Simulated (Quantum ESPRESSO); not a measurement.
# GaN (P6_3mc) in Quantum ESPRESSO: a series of runs

One crystal, GaN, is run at these levels: PBE, r2SCANh; tasks: single point.

Everything below comes from runs of Quantum ESPRESSO 7.5. Logs are shortened: lines on timing, memory, paths and dates and some standing lists are left out, and cuts for length are marked.

**Measured values to compare with.**

From “Studying electronic properties in GaN without electrical contacts using γ-γ vs e−-γ Perturbed Angular Correlations”, 2019, pmc:6823545, for a bulk crystal of GaN: band gap 3.503 ± 0.005 eV (direct).

How close the calculation comes is told below.

**1. Starting point**

The structure is hexagonal, space group P6_3mc (No. 186). The conventional cell has a = 3.180 Å, b = 3.180 Å, c = 5.166 Å, α = 90.00°, β = 90.00°, γ = 120.00°. Ga (site symmetry 3m) is surrounded by 4 N at 1.94 to 1.95 Å. N (site symmetry 3m) has 4 Ga at 1.94 to 1.95 Å as nearest neighbours.

**2. Single point, PBE**

The input, pw.in:

```
&CONTROL
  calculation = 'scf'
  prefix = 'pwscf'
  outdir = './tmp'
  pseudo_dir = './pseudo'
  tprnfor = .true.
  tstress = .true.
  disk_io = 'nowf'
/
&SYSTEM
  ibrav = 0
  nat = 4
  ntyp = 2
  ecutwfc = 70
  nbnd = 26
  occupations = 'smearing'
  smearing = 'fd'
  degauss = 0.00367493
/
&ELECTRONS
  conv_thr = 8d-10
  electron_maxstep = 120
  mixing_beta = 0.5
/
ATOMIC_SPECIES
Ga    69.7230 Ga_ONCV_PBE-1.2.upf
N     14.0070 N_ONCV_PBE-1.2.upf
CELL_PARAMETERS angstrom
   3.1800000000    0.0000000000    0.0000000000
  -1.5900000000    2.7539607840    0.0000000000
   0.0000000000    0.0000000000    5.1660000000
ATOMIC_POSITIONS crystal
Ga     0.6666666667    0.3333333333    0.5000000000
Ga     0.3333333333    0.6666666667    0.0000000000
N      0.6666666667    0.3333333333    0.8750000000
N      0.3333333333    0.6666666667    0.3750000000
K_POINTS automatic
6 6 4 0 0 0
```

Potentials or basis: SG15 PBE 1.2.

Launch:

```console
$ OMP_NUM_THREADS=1 mpirun -n 2 pw.x -nk 2 -in pw.in > pw.out
```

pw.out:

```text
This program is part of the open-source Quantum ESPRESSO suite
     for quantum simulation of materials; please cite
         "P. Giannozzi et al., J. Phys.:Condens. Matter 21 395502 (2009);
         "P. Giannozzi et al., J. Phys.:Condens. Matter 29 465901 (2017);
         "P. Giannozzi et al., J. Chem. Phys. 152 154105 (2020);
     in publications or presentations arising from this work. More details at

     Message from routine setup:
     using ibrav=0 with symmetry is DISCOURAGED, use correct ibrav instead

     K-points division:     npool     =       2
     Subspace diagonalization in iterative solution of the eigenvalue problem:
     a serial algorithm will be used

     G-vector sticks info
     --------------------
     sticks:   dense  smooth     PW     G-vecs:    dense   smooth      PW
     Sum         691     691    211                24141    24141    3971

     Using Slab Decomposition

     bravais-lattice index     =            0
     lattice parameter (alat)  =       6.0093  a.u.
     unit-cell volume          =     305.3064 (a.u.)^3
     number of atoms/cell      =            4
     number of atomic types    =            2
     number of electrons       =        36.00
     number of Kohn-Sham states=           26
     kinetic-energy cutoff     =      70.0000  Ry
     charge density cutoff     =     280.0000  Ry
     scf convergence threshold =      8.0E-10
     mixing beta               =       0.5000
     number of iterations used =            8  plain     mixing
     Exchange-correlation= PBE
                           (   1   4   3   4   0   0   0)

     celldm(1)=   6.009329  celldm(2)=   0.000000  celldm(3)=   0.000000
     celldm(4)=   0.000000  celldm(5)=   0.000000  celldm(6)=   0.000000

     crystal axes: (cart. coord. in units of alat)
               a(1) = (   1.000000   0.000000   0.000000 )
               a(2) = (  -0.500000   0.866025   0.000000 )
               a(3) = (   0.000000   0.000000   1.624528 )

     reciprocal axes: (cart. coord. in units 2 pi/alat)
               b(1) = (  1.000000  0.577350 -0.000000 )
               b(2) = (  0.000000  1.154701  0.000000 )
               b(3) = (  0.000000 -0.000000  0.615563 )

     PseudoPot. # 1 for Ga read from file:
     Ga_ONCV_PBE-1.2.upf
     Pseudo is Norm-conserving, Zval = 13.0
     Generated using ONCVPSP code by D. R. Hamann
     Using radial grid of  602 points,  6 beta functions with:
                l(1) =   0
                l(2) =   0
                l(3) =   1
                l(4) =   1
                l(5) =   2
                l(6) =   2

     PseudoPot. # 2 for N  read from file:
     N_ONCV_PBE-1.2.upf
     Pseudo is Norm-conserving, Zval =  5.0
     Generated using ONCVPSP code by D. R. Hamann
     Using radial grid of  602 points,  4 beta functions with:
                l(1) =   0
                l(2) =   0
                l(3) =   1
                l(4) =   1

     atomic species   valence    mass     pseudopotential
     Ga               13.00    69.72300     Ga( 1.00)
     N                 5.00    14.00700     N ( 1.00)

     12 Sym. Ops. (no inversion) found ( 6 have fractional translation)

   Cartesian axes

     site n.     atom                  positions (alat units)
         1        Ga     tau(   1) = (   0.5000000   0.2886751   0.8122642  )
         2        Ga     tau(   2) = (  -0.0000000   0.5773503   0.0000000  )
         3        N      tau(   3) = (   0.5000000   0.2886751   1.4214623  )
         4        N      tau(   4) = (  -0.0000000   0.5773503   0.6091981  )

     number of k points=    21  Fermi-Dirac smearing, width (Ry)=  0.0037
                       cart. coord. in units 2pi/alat
        k(    1) = (   0.0000000   0.0000000   0.0000000), wk =   0.0138889
        k(    2) = (   0.0000000   0.0000000   0.1538908), wk =   0.0277778
        k(    3) = (   0.0000000   0.0000000  -0.3077816), wk =   0.0138889
        k(    4) = (   0.0000000   0.1924501   0.0000000), wk =   0.0833333
        k(    5) = (   0.0000000   0.1924501   0.1538908), wk =   0.1666667
        k(    6) = (   0.0000000   0.1924501  -0.3077816), wk =   0.0833333
[... 13 lines left out ...]
        k(   20) = (   0.3333333   0.5773503   0.1538908), wk =   0.0555556
        k(   21) = (   0.3333333   0.5773503  -0.3077816), wk =   0.0277778

     Dense  grid:    24141 G-vectors     FFT dimensions: (  36,  36,  54)

     Initial potential from superposition of free atoms

     starting charge      35.8431, renormalised to      36.0000
     Starting wfcs are random

     Self-consistent Calculation

     iteration #  1     ecut=    70.00 Ry     beta= 0.50
     Davidson diagonalization with overlap
     ethr =  1.00E-02,  avg # of iterations = 11.4

     total energy              =    -302.16462592 Ry
     estimated scf accuracy    <       1.05091749 Ry

     iteration #  2     ecut=    70.00 Ry     beta= 0.50
     Davidson diagonalization with overlap
     ethr =  2.92E-03,  avg # of iterations =  2.0

     total energy              =    -302.48917256 Ry
     estimated scf accuracy    <       0.19216369 Ry

     iteration #  3     ecut=    70.00 Ry     beta= 0.50
     Davidson diagonalization with overlap
     ethr =  5.34E-04,  avg # of iterations =  2.0

     total energy              =    -302.52199965 Ry
     estimated scf accuracy    <       0.00749716 Ry

     iteration #  4     ecut=    70.00 Ry     beta= 0.50
     Davidson diagonalization with overlap
     ethr =  2.08E-05,  avg # of iterations =  4.1

     total energy              =    -302.52263912 Ry
     estimated scf accuracy    <       0.00037013 Ry

     iteration #  5     ecut=    70.00 Ry     beta= 0.50
     Davidson diagonalization with overlap
     ethr =  1.03E-06,  avg # of iterations =  3.0
[... 8 lines left out ...]
     total energy              =    -302.52272701 Ry
     estimated scf accuracy    <       0.00000187 Ry

     iteration #  7     ecut=    70.00 Ry     beta= 0.50
     Davidson diagonalization with overlap
     ethr =  5.19E-09,  avg # of iterations =  2.0

     total energy              =    -302.52272728 Ry
     estimated scf accuracy    <       0.00000006 Ry

     iteration #  8     ecut=    70.00 Ry     beta= 0.50
     Davidson diagonalization with overlap
     ethr =  1.59E-10,  avg # of iterations =  3.1

     total energy              =    -302.52272731 Ry
     estimated scf accuracy    <       0.00000003 Ry

     iteration #  9     ecut=    70.00 Ry     beta= 0.50
     Davidson diagonalization with overlap
     ethr =  7.48E-11,  avg # of iterations =  2.0

     End of self-consistent calculation

          k = 0.0000 0.0000 0.0000 (  3013 PWs)   bands (ev):

    -5.1373  -4.2362  -2.6811  -2.6608  -2.6608  -2.5977  -2.5977  -2.4100
    -2.4100  -2.3103  -2.3103  -1.0086   3.7645   9.8332   9.8332  10.8300
    10.8907  10.8907  12.9154  15.2372  20.1623  20.8578  20.8578  21.7897
    22.7028  22.7028

          k = 0.0000 0.0000 0.1539 (  2966 PWs)   bands (ev):

    -4.9596  -4.3044  -2.6567  -2.6567  -2.6229  -2.6118  -2.6118  -2.3900
    -2.3900  -2.3196  -2.3196  -1.5773   4.8352   9.3490   9.9818   9.9818
    10.7293  10.7293  14.0909  15.3443  19.7773  20.5705  20.9433  20.9433
    22.1831  22.1831

          k = 0.0000 0.0000-0.3078 (  2990 PWs)   bands (ev):

    -4.5726  -4.5726  -2.6394  -2.6394  -2.6394  -2.6394  -2.3505  -2.3505
    -2.3505  -2.3505  -2.3182  -2.3182   7.0279   7.0279  10.3486  10.3486
    10.3486  10.3486  15.2278  15.2278  19.4688  19.4688  21.3774  21.3774
    21.3774  21.3774

          k = 0.0000 0.1925 0.0000 (  3002 PWs)   bands (ev):

    -4.8840  -4.1791  -2.6474  -2.6268  -2.5835  -2.5474  -2.5473  -2.4313
    -2.4086  -2.3465  -2.3044  -0.8192   4.1527   8.1535   9.1815   9.3226
    10.5404  10.6534  14.4211  16.5097  19.1123  19.8744  21.4388  21.4412
    22.4196  23.2048

          k = 0.0000 0.1925 0.1539 (  3004 PWs)   bands (ev):
[... 13 lines left out ...]
          k = 0.0000 0.3849 0.0000 (  3024 PWs)   bands (ev):

    -4.4266  -4.1038  -2.6101  -2.5915  -2.5132  -2.4495  -2.4480  -2.4126
    -2.3646  -2.2937  -1.9776  -0.4484   4.9004   5.9674   6.9942   8.4858
     9.5891  10.1527  15.8417  16.7009  17.6549  19.4038  21.2989  21.5577
    22.5762  24.2906

          k = 0.0000 0.3849 0.1539 (  3017 PWs)   bands (ev):

    -4.3422  -4.1151  -2.6183  -2.5693  -2.5454  -2.4663  -2.4486  -2.3962
    -2.3571  -2.3075  -1.8571  -0.8144   4.9100   6.1855   7.1804   8.7012
     9.6940   9.8720  15.3840  16.6670  18.1533  19.1469  20.9661  21.9562
    21.9793  23.8980

          k = 0.0000 0.3849-0.3078 (  3020 PWs)   bands (ev):

    -4.1904  -4.1904  -2.6023  -2.6023  -2.5161  -2.5161  -2.4145  -2.4145
    -2.3355  -2.3355  -1.4506  -1.4506   5.4002   5.4002   8.7877   8.7877
     9.2550   9.2550  15.8289  15.8289  18.7772  18.7772  20.9487  20.9487
    22.9500  22.9500

          k = 0.0000-0.5774 0.0000 (  3026 PWs)   bands (ev):

    -4.2537  -4.0836  -2.6136  -2.5895  -2.4947  -2.4506  -2.4032  -2.3967
    -2.3209  -2.2850  -1.1333  -0.5765   4.4189   5.6121   6.6294   8.1214
     8.6366   9.9078  15.9968  16.5378  16.9913  19.5817  21.3141  21.3526
    23.4162  24.3757

          k = 0.0000-0.5774 0.1539 (  3022 PWs)   bands (ev):

    -4.2028  -4.0826  -2.6265  -2.5603  -2.5378  -2.4540  -2.4250  -2.3557
    -2.3193  -2.2974  -1.0754  -0.6737   4.1444   5.0076   7.5631   8.3500
     9.1720   9.6031  15.2613  16.0356  18.5289  18.8201  21.2701  21.7773
    21.8711  24.4622

          k = 0.0000-0.5774-0.3078 (  3020 PWs)   bands (ev):

    -4.1159  -4.1159  -2.6163  -2.6163  -2.4899  -2.4899  -2.3799  -2.3799
    -2.3132  -2.3132  -0.8974  -0.8974   4.2619   4.2619   8.9398   8.9398
     8.9722   8.9722  15.3530  15.3530  18.7593  18.7593  20.9422  20.9422
    23.1774  23.1774

          k = 0.1667 0.2887 0.0000 (  3010 PWs)   bands (ev):

    -4.5285  -4.1184  -2.6155  -2.5920  -2.5239  -2.4997  -2.4505  -2.3897
    -2.3782  -2.3306  -2.1645  -0.5176   4.7989   6.8174   7.2143   8.4811
     9.8761   9.9596  15.9167  17.8420  18.2122  18.6007  21.0229  21.2279
    22.0041  24.3167

          k = 0.1667 0.2887 0.1539 (  3030 PWs)   bands (ev):

    -4.4261  -4.1365  -2.5983  -2.5951  -2.5385  -2.5248  -2.4291  -2.4236
    -2.3556  -2.3390  -2.0528  -0.9495   5.2277   6.8808   7.4431   8.4346
     9.5643   9.9519  15.9304  17.5952  18.2323  18.7691  20.5748  21.1228
    22.1164  23.6131

          k = 0.1667 0.2887-0.3078 (  3016 PWs)   bands (ev):

    -4.2364  -4.2364  -2.5781  -2.5781  -2.5506  -2.5506  -2.4451  -2.4451
    -2.3406  -2.3406  -1.6455  -1.6455   6.0443   6.0443   8.7567   8.7567
     9.0722   9.0722  16.6264  16.6264  18.6242  18.6242  20.5759  20.5759
    22.7336  22.7336

          k = 0.1667 0.4811 0.0000 (  3017 PWs)   bands (ev):

    -4.2419  -4.0886  -2.6370  -2.5536  -2.4650  -2.4503  -2.4289  -2.4079
    -2.3465  -2.3109  -1.3015  -0.3631   4.8605   5.8241   6.6642   7.2367
     8.8476   9.1221  16.7212  17.3224  17.7394  19.3198  20.6429  21.3733
    22.6769  24.4919
[... 15 lines left out ...]
          k = 0.3333 0.5774 0.0000 (  3006 PWs)   bands (ev):

    -4.1229  -4.1229  -2.6660  -2.4574  -2.4574  -2.4397  -2.4245  -2.4245
    -2.3781  -2.3288  -0.5849  -0.5849   5.5524   5.5524   5.5679   7.8590
     7.8590   8.1829  16.0476  18.7937  18.7937  19.3339  20.8380  20.8380
    23.5757  23.5757

          k = 0.3333 0.5774 0.1539 (  3027 PWs)   bands (ev):

    -4.1000  -4.1000  -2.6256  -2.5115  -2.5115  -2.4485  -2.3840  -2.3840
    -2.3827  -2.3659  -0.5785  -0.5785   5.0542   5.0542   5.8690   7.6717
     8.6721   8.6721  16.8073  18.1841  18.1841  19.1175  20.2248  20.2248
    24.0919  24.5480

          k = 0.3333 0.5774-0.3078 (  3042 PWs)   bands (ev):

    -4.0764  -4.0764  -2.5445  -2.5445  -2.5260  -2.5260  -2.3901  -2.3901
    -2.3649  -2.3649  -0.5720  -0.5720   4.7047   4.7047   6.6769   6.6769
     9.3916   9.3916  17.4201  17.4201  18.2392  18.2392  20.0159  20.0159
    24.9657  24.9657

     the Fermi energy is    11.9796 ev

!    total energy              =    -302.52272731 Ry
     estimated scf accuracy    <          1.0E-10 Ry
     smearing contrib. (-TS)   =      -0.00000000 Ry
     internal energy E=F+TS    =    -302.52272731 Ry

     The total energy is F=E-TS. E is the sum of the following terms:
     one-electron contribution =    -106.62221616 Ry
     hartree contribution      =      84.69766520 Ry
     xc contribution           =     -46.59122798 Ry
     ewald contribution        =    -234.00694837 Ry

     convergence has been achieved in   9 iterations

     Forces acting on atoms (cartesian axes, Ry/au):

     atom    1 type  1   force =     0.00000000    0.00000000   -0.00572023
     atom    2 type  1   force =     0.00000000    0.00000000   -0.00572023
     atom    3 type  2   force =     0.00000000    0.00000000    0.00572023
     atom    4 type  2   force =     0.00000000    0.00000000    0.00572023

     Total force =     0.011440     Total SCF correction =     0.000005

     Computing stress (Cartesian axis) and pressure

          total   stress  (Ry/bohr**3)                   (kbar)     P=       51.40
   0.00030482   0.00000000  -0.00000000           44.84        0.00       -0.00
   0.00000000   0.00030482  -0.00000000            0.00       44.84       -0.00
   0.00000000   0.00000000   0.00043861            0.00        0.00       64.52

=------------------------------------------------------------------------------=
   JOB DONE.
=------------------------------------------------------------------------------=
```

Run time: 19 s. Hardware: 2 MPI ranks of Arm Neoverse V1, shared host; peak memory 0.16 GiB.

Results:

- Free energy: -4116.0314 eV
- Largest force: 0.147 eV/Å
- Band gap on the k mesh: 2.02 eV, direct

Forces on the atoms (eV/Å):
```
Ga   0.000  0.000 -0.147
Ga   0.000  0.000 -0.147
N    0.000  0.000  0.147
N    0.000  0.000  0.147
```

Caveat: the cutoff is too short for stress, so the log's stress isn't used.

(Continued in part 2 of 2.)
